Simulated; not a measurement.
# ScCuO2 (database structure): how the settings move a single-point run

Aim: see which settings change the result for ScCuO2 (database structure), by how much, and at what cost.

Method: reference: DFT r2SCAN, plane waves, PAW, scalar-relativistic, no spin polarisation.

### Step 1. The starting structure

It takes space group P6_3/mmc (No. 194, hexagonal). Conventional cell: a = 3.243 Å, b = 3.243 Å, c = 11.501 Å, α = 90.00°, β = 90.00°, γ = 120.00°. Cu (site symmetry -6m2) has 2 O at 1.85 Å as nearest neighbours. Around Sc (site symmetry -3m) lie 6 O at 2.14 Å. Around O (site symmetry 3m) lie 1 Cu at 1.85 Å and 3 Sc at 2.14 Å.

Coordinates:

```
Cu Sc O
1.0
     3.24277    0.00000    0.00000
    -1.62139    2.80832    0.00000
     0.00000    0.00000   11.50053
Cu Sc O
2 2 4
Direct
  0.33330 0.66670 0.25000
  0.66660 0.33330 0.75000
  0.00000 0.00000 0.00000
  0.00000 0.00000 0.50000
  0.33330 0.66670 0.08945
  0.66660 0.33330 0.58945
  0.33330 0.66670 0.41055
  0.66670 0.33340 0.91055
```

### Step 2. Reference

Input file input.yaml:

```yaml
crystal:
  lattice:
    - [3.24277319, 0.0, 0.0]
    - [-1.62138659, 2.80831982, 0.0]
    - [0.0, 0.0, 11.50053281]
  atoms:
    - { symbol: Cu, position: [0.3333, 0.6667, 0.25] }
    - { symbol: Cu, position: [0.6666, 0.3333, 0.75] }
    - { symbol: Sc, position: [0.0, 0.0, 0.0] }
    - { symbol: Sc, position: [0.0, 0.0, 0.5] }
    - { symbol: O, position: [0.3333, 0.6667, 0.08945] }
    - { symbol: O, position: [0.6666, 0.3333, 0.58945] }
    - { symbol: O, position: [0.3333, 0.6667, 0.41055] }
    - { symbol: O, position: [0.6667, 0.3334, 0.91055] }
  symmetry: { tolerance: 0.0003 }
kpoints:
  mp_grid: { grid: [6, 6, 2], shift: [0, 0, 0] }
magnetization:
  spin_polarized: false
scf:
  occupations: { method: gaussian, width: 0.0415 }
hamiltonian:
  pseudopotentials: { kind: paw }
  xc: r2scan
basis:
  ecutwfc: 500
output:
  forces: true
  stress: true
  eigenvalues: true
  write_density: true
  write_potential: true
  elf: true
  volumetric_format: npy
```

The run is started by

```sh
> dft run input.yaml --threads 1 --pin off --max-ram 2560MiB --backend cpu --events-out ev --progress --plain --runs-dir out
```

The log of the run (excerpt; [...] marks lines left out):

```text
Warning: the atoms were moved onto the symmetric positions of the space group found under crystal.symmetry.tolerance 3.0e-4 (fractional; no operation is sought that the atoms, as they stand in a round, miss by more than twice it, and no atom is moved by as much as it), and the run uses [...]
Warning: RAYON_NUM_THREADS=1 ignored (pool sized by the plan → 1); use --threads N
[...]
Pseudopotentials: kind: paw
Pseudopotential: Cu, paw, valence charge 19, recommended cutoff 500 eV (meta_gga), Cu.paw
Pseudopotential: Sc, paw, valence charge 11, recommended cutoff 500 eV (meta_gga), Sc.paw
Pseudopotential: O, paw, valence charge 6, recommended cutoff 500 eV (meta_gga), O.paw
Functional definition: r2SCAN
[...]
Crystal: 8 atoms, lattice volume = 104.732 Å³
Basis set: ecut = 500 eV, 2627 PW (Γ), exchange–correlation on 96×96×360 points (64 copies of the dense FFT grid, shifted against one another)
Bands: 51, of which v1, the nominal top of the filled ones, is band 42 counted from 1 (41 counted from 0)
Symmetry: 24 space group operations
Space group: P63/mmc (ITA 194), of the structure as read, at distance tolerance 1.4e-3 Å
k-points: 14 of 72
[...]
SCF iter   1: F=—  HF=-19828.264384 eV  |F-HF|=—  |Δ(HF+E_count)|=         —  Δρ=2.67e-2  dr2=5.67e-1  dr2_τ=2.88e-1  ethr=1.77e-3  ⟨swp⟩=5.9  Hψ=2390  notcnv=0  defer=1
[...]
SCF iter   9: F=-19828.315719 eV  HF=-19828.315719 eV  |F-HF|=5.35e-10  |Δ(HF+E_count)|=   1.56e-8  Δρ=1.82e-6  dr2=4.91e-9  dr2_τ=2.07e-10  ethr=1.19e-10  ⟨swp⟩=11.9  Hψ=4149  notcnv=0
[...]
SCF converged after 9 iterations
Free energy (F): -19828.315719 eV
[...]
E sigma→0 (E₀):  -19828.315719 eV
Fermi energy:    10.257396 eV
[...]
--- Forces (eV/Å), atoms counted from 1 ---
  atom   1  Cu    -0.00000000     0.00000000    -0.00000000
  atom   2  Cu     0.00000000    -0.00000000     0.00000000
  atom   3  Sc     0.00000000    -0.00000000    -0.00000000
  atom   4  Sc     0.00000000    -0.00000000     0.00000000
  atom   5  O     -0.00000000     0.00000000     0.05434459
  atom   6  O      0.00000000    -0.00000000     0.05434459
  atom   7  O     -0.00000000     0.00000000    -0.05434459
  atom   8  O      0.00000000    -0.00000000    -0.05434459
[...]
--- Stress (GPa, compression-positive) ---
       -3.480378       0.000000       0.000000
        0.000000      -3.480378      -0.000000
        0.000000      -0.000000      -6.591476
  P = ⅓ Tr σ = -4.5174 GPa (-45.174 kbar)
--- Band table (eV; the first three rows and the last of 14) ---
[...]
```

Wall time 13 s (1 thread, shared host); peak memory 0.68 GiB.

### Step 3. Variant: occupations.method cold, occupations.width 0.1, mixing.algorithm msr1, mixing.beta 0.9, mixing.ndim 8

input.yaml, as its differences from that of step 2:

```diff
@@ -20,3 +20,4 @@
 scf:
-  occupations: { method: gaussian, width: 0.0415 }
+  occupations: { method: cold, width: 0.1 }
+  mixing: { algorithm: msr1, beta: 0.9, ndim: 8 }
 hamiltonian:
@@ -30,5 +31 @@
   eigenvalues: true
-  write_density: true
-  write_potential: true
-  elf: true
-  volumetric_format: npy
```

The run is started by

```sh
> dft run input.yaml --threads 1 --pin off --max-ram 2560MiB --backend cpu --events-out ev --progress --plain --runs-dir out
```

The log of the run (excerpt; [...] marks lines left out):

```text
Warning: the atoms were moved onto the symmetric positions of the space group found under crystal.symmetry.tolerance 3.0e-4 (fractional; no operation is sought that the atoms, as they stand in a round, miss by more than twice it, and no atom is moved by as much as it), and the run uses [...]
Warning: RAYON_NUM_THREADS=1 ignored (pool sized by the plan → 1); use --threads N
[...]
[... 5 set-up lines as earlier in the session ...]
[...]
Crystal: 8 atoms, lattice volume = 104.732 Å³
Basis set: ecut = 500 eV, 2627 PW (Γ), exchange–correlation on 96×96×360 points (64 copies of the dense FFT grid, shifted against one another)
Bands: 51, of which v1, the nominal top of the filled ones, is band 42 counted from 1 (41 counted from 0)
[... 1 set-up line as earlier in the session ...]
[...]
Free energy (F): -19828.315719 eV
[...]
E sigma→0 (E₀):  -19828.315719 eV
Fermi energy:    10.329117 eV
Step filling:    the computed levels leave a gap of 2.5737 eV = 25.7 smearing widths at the electron count; against every level under it full and every level over it empty, smearing changes F+E_penalty+E_count by -9.55e-76 meV and its σ→0 estimate by -2.67e-72 meV
[...]
--- Forces (eV/Å), atoms counted from 1 ---
  atom   1  Cu    -0.00000000    -0.00000000    -0.00000000
  atom   2  Cu     0.00000000    -0.00000000     0.00000000
  atom   3  Sc    -0.00000000     0.00000000     0.00000000
  atom   4  Sc    -0.00000000     0.00000000     0.00000000
  atom   5  O     -0.00000000    -0.00000000     0.05435667
  atom   6  O      0.00000000     0.00000000     0.05435667
  atom   7  O     -0.00000000    -0.00000000    -0.05435667
  atom   8  O      0.00000000    -0.00000000    -0.05435667
[...]
--- Stress (GPa, compression-positive) ---
       -3.480332       0.000000       0.000000
        0.000000      -3.480332      -0.000000
        0.000000      -0.000000      -6.591579
  P = ⅓ Tr σ = -4.5174 GPa (-45.174 kbar)
--- Band table (eV; the first three rows and the last of 14) ---
[...]
```

Wall time 11 s (1 thread, shared host); peak memory 0.69 GiB.

The changed input (smearing and mixing) leaves the energy the same to the digits printed.

### Step 4. Variant: n_extra_bands 1, dispersion d3bjatm

input.yaml, as its differences from that of step 2:

```diff
@@ -21,2 +21,3 @@
   occupations: { method: gaussian, width: 0.0415 }
+  n_extra_bands: 1
 hamiltonian:
@@ -24,2 +25,3 @@
   xc: r2scan
+  dispersion: d3bjatm
 basis:
@@ -30,5 +32 @@
   eigenvalues: true
-  write_density: true
-  write_potential: true
-  elf: true
-  volumetric_format: npy
```

The run is started by

```sh
> dft run input.yaml --threads 1 --pin off --max-ram 2560MiB --backend cpu --events-out ev --progress --plain --runs-dir out
```

The log of the run (excerpt; [...] marks lines left out):

```text
Warning: the atoms were moved onto the symmetric positions of the space group found under crystal.symmetry.tolerance 3.0e-4 (fractional; no operation is sought that the atoms, as they stand in a round, miss by more than twice it, and no atom is moved by as much as it), and the run uses [...]
Warning: RAYON_NUM_THREADS=1 ignored (pool sized by the plan → 1); use --threads N
scf.n_extra_bands = 1 over 42 filled bands (N_el = 84.0): the run solves 43 bands
[...]
[... 5 set-up lines as earlier in the session ...]
[...]
Crystal: 8 atoms, lattice volume = 104.732 Å³
Basis set: ecut = 500 eV, 2627 PW (Γ), exchange–correlation on 96×96×360 points (64 copies of the dense FFT grid, shifted against one another)
[...]
SCF iter   9: F=-19829.134393 eV  HF=-19829.134393 eV  |F-HF|=1.26e-9  |Δ(HF+E_count)|=   2.33e-8  Δρ=2.18e-6  dr2=7.59e-9  dr2_τ=2.81e-10  ethr=1.19e-10  ⟨swp⟩=4.0  Hψ=2193  notcnv=0
[...]
SCF converged after 9 iterations
Free energy (F): -19829.134393 eV
[...]
E sigma→0 (E₀):  -19829.134393 eV
Fermi energy:    10.257397 eV
[...]
--- Forces (eV/Å), atoms counted from 1 ---
  atom   1  Cu    -0.00000000     0.00000000    -0.00000000
  atom   2  Cu     0.00000000    -0.00000000     0.00000000
  atom   3  Sc    -0.00000000    -0.00000000     0.00000000
  atom   4  Sc    -0.00000000    -0.00000000    -0.00000000
  atom   5  O     -0.00000000     0.00000000     0.05490029
  atom   6  O      0.00000000    -0.00000000     0.05490029
  atom   7  O     -0.00000000     0.00000000    -0.05490029
  atom   8  O      0.00000000    -0.00000000    -0.05490029
[...]
--- Stress (GPa, compression-positive) ---
       -4.548637       0.000000       0.000000
        0.000000      -4.548637      -0.000000
        0.000000      -0.000000      -7.679358
  P = ⅓ Tr σ = -5.5922 GPa (-55.922 kbar)
--- Band table (eV; the first three rows and the last of 14) ---
[...]
```

Run time: 11 s. Hardware: 1 thread, shared host; peak memory 0.68 GiB.

The energy moves by -102.3 meV/atom, nearly all of it the dispersion term itself (-102.3 meV/atom); that offset belongs to the model and is no gain or loss of stability; the pressure goes from -4.5 to -5.6 GPa.

### Step 5. Changing settings: mp_grid.grid [9, 9, 3], pseudopotentials.source jth

input.yaml, as its differences from that of step 2:

```diff
@@ -16,3 +16,3 @@
 kpoints:
-  mp_grid: { grid: [6, 6, 2], shift: [0, 0, 0] }
+  mp_grid: { grid: [9, 9, 3], shift: [0, 0, 0] }
 magnetization:
@@ -22,3 +22,3 @@
 hamiltonian:
-  pseudopotentials: { kind: paw }
+  pseudopotentials: { kind: paw, source: jth }
   xc: r2scan
@@ -30,5 +30 @@
   eigenvalues: true
-  write_density: true
-  write_potential: true
-  elf: true
-  volumetric_format: npy
```

The run is started by

```sh
> dft run input.yaml --threads 1 --pin off --max-ram 2560MiB --backend cpu --events-out ev --progress --plain --runs-dir out
```

The log of the run (excerpt; [...] marks lines left out):

```text
Warning: the atoms were moved onto the symmetric positions of the space group found under crystal.symmetry.tolerance 3.0e-4 (fractional; no operation is sought that the atoms, as they stand in a round, miss by more than twice it, and no atom is moved by as much as it), and the run uses [...]
Warning: basis.ecutwfc = 500 eV is below the records' recommended 1380 eV, and the density's cutoff is lower with it unless basis.ecutrho_ratio is high enough to keep the records' density cutoff: compare with a run at a higher cutoff
Warning: <dir> the checks of this Cu dataset prove no rule for summing its radial tables, as where they were carried onto another mesh than they were made on, and Gregory's rule is taken, under which a leading mesh point left out moves its sums only by what lay on the interval it spanned. [...]
Warning: <dir> the checks of this Sc dataset prove no rule for summing its radial tables, as where they were carried onto another mesh than they were made on, and Gregory's rule is taken, under which a leading mesh point left out moves its sums only by what lay on the interval it spanned. [...]
Warning: <dir> the checks of this O dataset prove no rule for summing its radial tables, as where they were carried onto another mesh than they were made on, and Gregory's rule is taken, under which a leading mesh point left out moves its sums only by what lay on the interval it spanned. [...]
Warning: RAYON_NUM_THREADS=1 ignored (pool sized by the plan → 1); use --threads N
[...]
[... 1 set-up line as earlier in the session ...]
[...]
Pseudopotential: O, paw, valence charge 6, recommended cutoff 1380 eV (normal), O.paw
[... 1 set-up line as earlier in the session ...]
[...]
Crystal: 8 atoms, lattice volume = 104.732 Å³
Basis set: ecut = 500 eV, 2627 PW (Γ), exchange–correlation on 96×96×360 points (64 copies of the dense FFT grid, shifted against one another)
Bands: 51, of which v1, the nominal top of the filled ones, is band 42 counted from 1 (41 counted from 0)
[... 2 set-up lines as earlier in the session ...]
k-points: 24 of 243
[...]
SCF iter   1: F=—  HF=-19825.183116 eV  |F-HF|=—  |Δ(HF+E_count)|=         —  Δρ=5.17e-2  dr2=1.95e0  dr2_τ=5.30e-1  ethr=2.33e-3  ⟨swp⟩=1.0  Hψ=6685  notcnv=0
[...]
SCF iter  10: F=-19825.763769 eV  HF=-19825.763769 eV  |F-HF|=2.16e-9  |Δ(HF+E_count)|=   7.34e-8  Δρ=2.30e-6  dr2=6.46e-9  dr2_τ=2.63e-10  ethr=1.19e-10  ⟨swp⟩=8.8  Hψ=4527  notcnv=0
[...]
SCF converged after 10 iterations
Free energy (F): -19825.763769 eV
[...]
E sigma→0 (E₀):  -19825.763769 eV
Fermi energy:    10.917653 eV
[...]
--- Forces (eV/Å), atoms counted from 1 ---
  atom   1  Cu    -0.00000000     0.00000000    -0.00000000
  atom   2  Cu     0.00000000    -0.00000000     0.00000000
  atom   3  Sc    -0.00000000     0.00000000     0.00000000
  atom   4  Sc    -0.00000000     0.00000000     0.00000000
  atom   5  O     -0.00000000     0.00000000    -0.00517313
  atom   6  O      0.00000000    -0.00000000    -0.00517313
  atom   7  O     -0.00000000     0.00000000     0.00517313
  atom   8  O      0.00000000    -0.00000000     0.00517313
[...]
--- Stress (GPa, compression-positive) ---
       -3.071825       0.000000       0.000000
        0.000000      -3.071825      -0.000000
        0.000000      -0.000000      -5.243333
  P = ⅓ Tr σ = -3.7957 GPa (-37.957 kbar)
--- Band table (eV; the first three rows and the last of 24) ---
[...]
```

Run time: 17 s. Hardware: 1 thread, shared host; peak memory 0.67 GiB.

After a change of potentials the difference of the totals has no physical meaning; the pressure goes from -4.5 to -3.8 GPa, the gap on the mesh goes from 2.57 to 2.61 eV and the largest force goes from 0.05 to 0.01 eV/Å. The k-point mesh changed too. The cutoff is far under what these potentials recommend, so these values carry a basis error that can be large.

### Step 6. Changing settings: chi_scale 0.1

input.yaml, as its differences from that of step 2:

```diff
@@ -21,2 +21,3 @@
   occupations: { method: gaussian, width: 0.0415 }
+  initial_density: { chi_scale: 0.1 }
 hamiltonian:
@@ -30,5 +31 @@
   eigenvalues: true
-  write_density: true
-  write_potential: true
-  elf: true
-  volumetric_format: npy
```

The run is started by

```sh
> dft run input.yaml --threads 1 --pin off --max-ram 2560MiB --backend cpu --events-out ev --progress --plain --runs-dir out
```

The log of the run (excerpt; [...] marks lines left out):

```text
Warning: the atoms were moved onto the symmetric positions of the space group found under crystal.symmetry.tolerance 3.0e-4 (fractional; no operation is sought that the atoms, as they stand in a round, miss by more than twice it, and no atom is moved by as much as it), and the run uses [...]
Warning: RAYON_NUM_THREADS=1 ignored (pool sized by the plan → 1); use --threads N
[...]
[... 5 set-up lines as earlier in the session ...]
[...]
Crystal: 8 atoms, lattice volume = 104.732 Å³
Basis set: ecut = 500 eV, 2627 PW (Γ), exchange–correlation on 96×96×360 points (64 copies of the dense FFT grid, shifted against one another)
Bands: 51, of which v1, the nominal top of the filled ones, is band 42 counted from 1 (41 counted from 0)
[... 1 set-up line as earlier in the session ...]
[...]
SCF iter  10: F=-19828.315719 eV  HF=-19828.315719 eV  |F-HF|=4.69e-10  |Δ(HF+E_count)|=   8.76e-8  Δρ=3.91e-6  dr2=2.65e-8  dr2_τ=7.52e-10  ethr=1.19e-10  ⟨swp⟩=6.7  Hψ=2741  notcnv=0
[...]
SCF converged after 10 iterations
Free energy (F): -19828.315719 eV
[...]
E sigma→0 (E₀):  -19828.315719 eV
Fermi energy:    10.257428 eV
[...]
--- Forces (eV/Å), atoms counted from 1 ---
  atom   1  Cu    -0.00000000     0.00000000    -0.00000000
  atom   2  Cu     0.00000000    -0.00000000     0.00000000
  atom   3  Sc    -0.00000000    -0.00000000    -0.00000000
  atom   4  Sc    -0.00000000    -0.00000000     0.00000000
  atom   5  O     -0.00000000     0.00000000     0.05440607
  atom   6  O      0.00000000    -0.00000000     0.05440607
  atom   7  O     -0.00000000     0.00000000    -0.05440607
  atom   8  O      0.00000000    -0.00000000    -0.05440607
[...]
--- Stress (GPa, compression-positive) ---
       -3.480151       0.000000       0.000000
        0.000000      -3.480151      -0.000000
        0.000000      -0.000000      -6.591421
  P = ⅓ Tr σ = -4.5172 GPa (-45.172 kbar)
--- Band table (eV; the first three rows and the last of 14) ---
[...]
```

It took 12 s on 1 thread, shared host; peak memory 0.67 GiB.

Same state: the changed start leaves the energy within 0.5 meV/atom.

### Step 7. Side by side

| run | ending | energy change | pressure (GPa) | gap (eV) | force (eV/Å) | cycles | time |
| --- | --- | --- | --- | --- | --- | --- | --- |
| reference | converged | 0 | -4.5 | 2.57 | 0.05 | 9 | 13 s |
| 1: occupations.method cold, occupations.width 0.1, mixing.algorithm msr1, mixing.beta 0.9, mixing.ndim 8 | converged | 0.0 meV/atom (σ→0) | -4.5 | 2.57 | 0.05 | 9 | 11 s |
| 2: n_extra_bands 1, dispersion d3bjatm | converged | -102.3 meV/atom (offset of the dispersion model) | -5.6 | 2.57 | 0.05 | 9 | 11 s |
| 3: mp_grid.grid [9, 9, 3], pseudopotentials.source jth | converged | not comparable | -3.8 | 2.61 | 0.01 | 10 | 17 s |
| 4: chi_scale 0.1 | converged | 0.0 meV/atom | -4.5 | 2.57 | 0.05 | 10 | 12 s |

Times don't compare one to one where runs were asked for different outputs or read a saved state (see the inputs); cycles may leave out searches for a lower state.

Residual by cycle in the longest SCF loop of each run; runs are numbered as in the table. The quantity is the density residual dr2, in eV.

| cycle | reference | run 1 | run 2 | run 3 | run 4 |
| --- | --- | --- | --- | --- | --- |
| 1 | 0.567 | 0.567 | 0.567 | 1.95 | 2.57 |
| 2 | 0.188 | 1.75 | 0.171 | 1.02 | 1.58 |
| 3 | 0.0354 | 0.104 | 0.0368 | 0.458 | 0.396 |
| 4 | 0.00282 | 0.00178 | 0.00301 | 0.0706 | 0.045 |
| 5 | 2.5e-4 | 3.8e-4 | 2.6e-4 | 0.00687 | 0.00458 |
| 6 | 2.4e-5 | 6.4e-5 | 3.1e-5 | 6.3e-4 | 5.9e-4 |
| 7 | 1.3e-6 | 1.8e-6 | 1.4e-6 | 3.7e-5 | 3.6e-4 |
| 8 | 1.2e-7 | 1.2e-7 | 1.5e-7 | 2.9e-6 | 4.6e-6 |
| 9 | 4.9e-9 | 3.6e-9 | 7.6e-9 | 1.9e-7 | 9.9e-7 |
| 10 | - | - | - | 6.5e-9 | 2.6e-8 |

Of the converged runs whose energies compare with the reference's, none moves it noticeably. Run 3 ran under the cutoff that the potentials recommend, as the log warns, so basis error is mixed into its values, and swamps them where the cutoff is far short.

The gaps are Kohn-Sham values of a semilocal functional, not quasiparticle or optical gaps. Such gaps usually fall short of the measured ones.
